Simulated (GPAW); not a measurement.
# GaSb (F-43m) in GPAW: settings compared, part 2 of 2

GPAW 26.7.0.

### 3 Equation of state, rSCAN

The input, run.py:

```python
from ase.eos import EquationOfState
from ase.io import Trajectory, read
from ase.units import GPa
from gpaw import GPAW, PW

atoms = read('GaSb.xyz')

traj = Trajectory('eos.traj', 'w')
volumes, energies = [], []
for x in [0.94, 0.96, 0.98, 1.0, 1.02, 1.04, 1.06]:
    a = atoms.copy()
    a.set_cell(atoms.cell * x**(1 / 3), scale_atoms=True)
    calc = GPAW(mode=PW(600),
                xc='MGGA_X_RSCAN+MGGA_C_RSCAN',
                kpts={'size': (6, 6, 6), 'gamma': True},
                occupations={'name': 'fermi-dirac', 'width': 0.05},
                nbands=18,
                convergence={'density': 1e-05, 'energy': 1e-05},
                maxiter=150,
                txt=f'eos-{x:.2f}.txt')
    a.calc = calc
    energies.append(a.get_potential_energy(force_consistent=True))
    volumes.append(a.get_volume())
    p = -a.get_stress()[:3].mean() / GPa
    calc.write(f'eos-{x:.2f}.gpw')
    traj.write(a)
    print(f'{x:.2f} {volumes[-1]:10.4f} A^3 {energies[-1]:14.6f} eV {p:9.3f} GPa', flush=True)

v0, e0, B = EquationOfState(volumes, energies, eos='birchmurnaghan').fit()
print(f'V0 = {v0:.4f} A^3, E0 = {e0:.6f} eV, B0 = {B / GPa:.2f} GPa')
```

The input, GaSb.xyz:

```xyz
2
Lattice="0.0000000000 3.0590000000 3.0590000000 3.0590000000 0.0000000000 3.0590000000 3.0590000000 3.0590000000 0.0000000000" Properties=species:S:1:pos:R:3 pbc="T T T"
Sb     4.5885000000      4.5885000000      4.5885000000
Ga     0.0000000000      0.0000000000      0.0000000000
```

Potentials or basis: GPAW PAW data sets (gpaw-data 1.2.1), pw.

Run with:

```
$ OMP_NUM_THREADS=1 python run.py
```

Run time: 2.6 min. Hardware: 1 thread of Intel Xeon Platinum 8488C (Sapphire Rapids), shared host; peak memory 0.88 GiB.

Results (log left out):

| Property | Result |
| --- | --- |
| Equilibrium volume | 28.77 Å³/atom (rough: see the caveat) |
| Bulk modulus | 54 GPa (rough) |

Energy against volume, from the lowest point:
```
volume (Å³/atom)  energy (meV/atom)
          26.907              23.37
          27.480              10.71
          28.052               3.10
          28.625               0.00
          29.197               0.89
          29.770               5.29
          30.342              12.68
```

Caveat: the PAW data sets were made with another functional, which shifts forces and pressure a little. The run has no spin-orbit coupling, so splittings on Sb are missing.

### 4 Equation of state, RPBE+D3

Edit run.py of step 3 so:

```diff
@@ -1 +1,4 @@
+import spglib
+from ase import Atoms
+from ase.calculators.mixing import SumCalculator
 from ase.eos import EquationOfState
@@ -3,5 +6,9 @@
 from ase.units import GPa
+from dftd3.ase import DFTD3
 from gpaw import GPAW, PW
 
-atoms = read('GaSb.xyz')
+atoms = read('GaSb.cif')
+cell, positions, numbers = spglib.find_primitive(
+    (atoms.cell[:], atoms.get_scaled_positions(), atoms.numbers), symprec=1e-4)
+atoms = Atoms(numbers, cell=cell, scaled_positions=positions, pbc=True)
 
@@ -13,3 +20,3 @@
     calc = GPAW(mode=PW(600),
-                xc='MGGA_X_RSCAN+MGGA_C_RSCAN',
+                xc='RPBE',
                 kpts={'size': (6, 6, 6), 'gamma': True},
@@ -20,4 +27,4 @@
                 txt=f'eos-{x:.2f}.txt')
-    a.calc = calc
-    energies.append(a.get_potential_energy(force_consistent=True))
+    a.calc = SumCalculator([calc, DFTD3(method='rpbe', damping='d3zero')])
+    energies.append(a.get_potential_energy())
     volumes.append(a.get_volume())
```

The input, GaSb.cif:

```cif
data_GaSb
_cell_length_a 6.11800000
_cell_length_b 6.11800000
_cell_length_c 6.11800000
_cell_angle_alpha 90.00000000
_cell_angle_beta 90.00000000
_cell_angle_gamma 90.00000000
_space_group_name_H-M_alt 'F-43m'
_space_group_name_Hall 'F -4 2 3'
_space_group_IT_number 216
loop_
_space_group_symop_operation_xyz
'x,y,z'
'y,-x,-z'
'-x,-y,z'
'-y,x,-z'
'x,-y,-z'
'y,x,z'
'-x,y,-z'
'-y,-x,z'
'z,x,y'
'-z,y,-x'
'z,-x,-y'
'-z,-y,x'
'-z,x,-y'
'z,y,x'
'-z,-x,y'
'z,-y,-x'
'y,z,x'
'-x,-z,y'
'-y,z,-x'
'x,-z,-y'
'-y,-z,x'
'x,z,y'
'y,-z,-x'
'-x,z,-y'
'x,y+1/2,z+1/2'
'y,-x+1/2,-z+1/2'
'-x,-y+1/2,z+1/2'
'-y,x+1/2,-z+1/2'
'x,-y+1/2,-z+1/2'
'y,x+1/2,z+1/2'
'-x,y+1/2,-z+1/2'
'-y,-x+1/2,z+1/2'
'z,x+1/2,y+1/2'
'-z,y+1/2,-x+1/2'
'z,-x+1/2,-y+1/2'
'-z,-y+1/2,x+1/2'
'-z,x+1/2,-y+1/2'
'z,y+1/2,x+1/2'
'-z,-x+1/2,y+1/2'
'z,-y+1/2,-x+1/2'
'y,z+1/2,x+1/2'
'-x,-z+1/2,y+1/2'
'-y,z+1/2,-x+1/2'
'x,-z+1/2,-y+1/2'
'-y,-z+1/2,x+1/2'
'x,z+1/2,y+1/2'
'y,-z+1/2,-x+1/2'
'-x,z+1/2,-y+1/2'
'x+1/2,y,z+1/2'
'y+1/2,-x,-z+1/2'
'-x+1/2,-y,z+1/2'
'-y+1/2,x,-z+1/2'
'x+1/2,-y,-z+1/2'
'y+1/2,x,z+1/2'
'-x+1/2,y,-z+1/2'
'-y+1/2,-x,z+1/2'
'z+1/2,x,y+1/2'
'-z+1/2,y,-x+1/2'
'z+1/2,-x,-y+1/2'
'-z+1/2,-y,x+1/2'
'-z+1/2,x,-y+1/2'
'z+1/2,y,x+1/2'
'-z+1/2,-x,y+1/2'
'z+1/2,-y,-x+1/2'
'y+1/2,z,x+1/2'
'-x+1/2,-z,y+1/2'
'-y+1/2,z,-x+1/2'
'x+1/2,-z,-y+1/2'
'-y+1/2,-z,x+1/2'
'x+1/2,z,y+1/2'
'y+1/2,-z,-x+1/2'
'-x+1/2,z,-y+1/2'
'x+1/2,y+1/2,z'
'y+1/2,-x+1/2,-z'
'-x+1/2,-y+1/2,z'
'-y+1/2,x+1/2,-z'
'x+1/2,-y+1/2,-z'
'y+1/2,x+1/2,z'
'-x+1/2,y+1/2,-z'
'-y+1/2,-x+1/2,z'
'z+1/2,x+1/2,y'
'-z+1/2,y+1/2,-x'
'z+1/2,-x+1/2,-y'
'-z+1/2,-y+1/2,x'
'-z+1/2,x+1/2,-y'
'z+1/2,y+1/2,x'
'-z+1/2,-x+1/2,y'
'z+1/2,-y+1/2,-x'
'y+1/2,z+1/2,x'
'-x+1/2,-z+1/2,y'
'-y+1/2,z+1/2,-x'
'x+1/2,-z+1/2,-y'
'-y+1/2,-z+1/2,x'
'x+1/2,z+1/2,y'
'y+1/2,-z+1/2,-x'
'-x+1/2,z+1/2,-y'
loop_
_atom_site_label
_atom_site_type_symbol
_atom_site_symmetry_multiplicity
_atom_site_Wyckoff_symbol
_atom_site_fract_x
_atom_site_fract_y
_atom_site_fract_z
_atom_site_occupancy
Sb1 Sb 4 c 0.2500000000 0.2500000000 0.2500000000 1
Ga1 Ga 4 a 0.0000000000 0.0000000000 0.0000000000 1
```

Potentials or basis: the program's PAW data sets (release 1.2.1) made for this functional, pw.

Run with:

```
$ OMP_NUM_THREADS=1 python run.py
```

It took 53 s on 1 thread of Intel Xeon Platinum 8488C (Sapphire Rapids), shared host; peak memory 0.25 GiB.

It converged, with:

| Property | Result |
| --- | --- |
| Equilibrium volume | 29.63 Å³/atom |
| Bulk modulus | 46 GPa |
| Pressure derivative of the bulk modulus | 5.6 (rough: it moves with the points fitted) |

Energy against volume, from the lowest point:
```csv
volume (Å³/atom),energy (meV/atom)
26.907,44.01
27.480,26.16
28.052,13.41
28.625,5.20
29.197,0.89
29.770,0.00
30.342,2.30
```

The run has no spin-orbit coupling, so splittings on Sb are missing. Zero-point motion and thermal expansion aren't in these numbers.

### 5 Equation of state, r2SCAN

The input, run.py:

```python
from ase import Atoms
from ase.eos import EquationOfState
from ase.io import Trajectory
from ase.units import GPa
from gpaw import GPAW, PW

atoms = Atoms(['Sb', 'Ga'],
              cell=[[0.0, 3.059, 3.059],
                    [3.059, 0.0, 3.059],
                    [3.059, 3.059, 0.0]],
              scaled_positions=[[0.75, 0.75, 0.75],
                                [0.0, 0.0, 0.0]],
              pbc=True)

traj = Trajectory('eos.traj', 'w')
volumes, energies = [], []
for x in [0.94, 0.96, 0.98, 1.0, 1.02, 1.04, 1.06]:
    a = atoms.copy()
    a.set_cell(atoms.cell * x**(1 / 3), scale_atoms=True)
    calc = GPAW(mode=PW(600),
                xc='MGGA_X_R2SCAN+MGGA_C_R2SCAN',
                kpts={'size': (8, 8, 8), 'gamma': True},
                occupations={'name': 'fermi-dirac', 'width': 0.05},
                nbands=18,
                convergence={'density': 1e-05, 'energy': 1e-05},
                maxiter=150,
                txt=f'eos-{x:.2f}.txt')
    a.calc = calc
    energies.append(a.get_potential_energy(force_consistent=True))
    volumes.append(a.get_volume())
    p = -a.get_stress()[:3].mean() / GPa
    calc.write(f'eos-{x:.2f}.gpw')
    traj.write(a)
    print(f'{x:.2f} {volumes[-1]:10.4f} A^3 {energies[-1]:14.6f} eV {p:9.3f} GPa', flush=True)

v0, e0, B = EquationOfState(volumes, energies, eos='birchmurnaghan').fit()
print(f'V0 = {v0:.4f} A^3, E0 = {e0:.6f} eV, B0 = {B / GPa:.2f} GPa')
```

Potentials or basis: GPAW PAW data sets (gpaw-data 1.2.1), pw.

Run with:

```
$ OMP_NUM_THREADS=1 python run.py
```

It took 11 min on 1 thread of Arm Neoverse V1, shared host; peak memory 1.1 GiB.

It converged, with:

```
Equilibrium volume : 28.74 Å³/atom (rough: see the caveat)
Bulk modulus       : 54 GPa (rough)
```

Energy against volume, from the lowest point:
| volume (Å³/atom) | energy (meV/atom) |
| --- | --- |
| 26.907 | 22.30 |
| 27.480 | 10.07 |
| 28.052 | 2.82 |
| 28.625 | 0.00 |
| 29.197 | 1.13 |
| 29.770 | 5.77 |
| 30.342 | 13.47 |

Caveat: the PAW data sets were made with another functional, which shifts forces and pressure a little.

### 6 How close it comes

Step 2. Measured gap of GaSb: 0.811 eV (direct; 4.2 K; a printed reference work, data compilation). This calculation gives 0.00 eV (-0.81 eV). The value is that of PBE, without temperature or zero-point motion. Semilocal functionals fall short of measured gaps as a rule.
